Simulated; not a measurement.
**NbC: stable or not**

It was relaxed at this level from a cell as deposited in COD.

The calculation used DFT PBE, scalar-relativistic, plane waves, PAW. Cutoff 420 eV, Γ-centred 22×22×22 mesh (2-atom cell), Gaussian smearing of 0.10 eV, no spin polarisation.

```
Nb C
1.0
     0.00000    2.24253    2.24253
     2.24253    0.00000    2.24253
     2.24253    2.24253    0.00000
Nb C
1 1
Cartesian
  0.0000 0.0000 0.0000
  2.2425 2.2425 2.2425
```

The zero of energy is the elements' standard structures at the same level; no fitted shifts are applied.

**Question.** These tests were run: energy against the elements; random kick, then relaxation without symmetry; phonons at Γ. What do they show?

**Answer.**

```tsv
test	result
energy against the elements	−0.54 eV/atom
random kick, then relaxation without symmetry	returns
phonons at Γ	lowest optical mode 514 cm⁻¹
```

It fails none of these tests. Competing phases weren't compared here. Phonons away from Γ weren't computed.

The reference form of C is held partly by dispersion forces, which this level lacks. The kick test ran on a coarse mesh. The run for the phonons used a 24×24×24 k mesh and Fermi–Dirac smearing of 0.15 eV.

Wall time of the runs, where recorded: PBE single point (2 runs, 2 atoms), 1.1 to 3.3 s each; PBE cell relaxation (2 runs, 2 atoms), 4.9 to 38 s each; PBE phonon run, 1.9 min. They ran on one thread of Intel Xeon at 2.7 GHz. Each time covers all that its run computed. The hosts were shared, and the program was a development build.
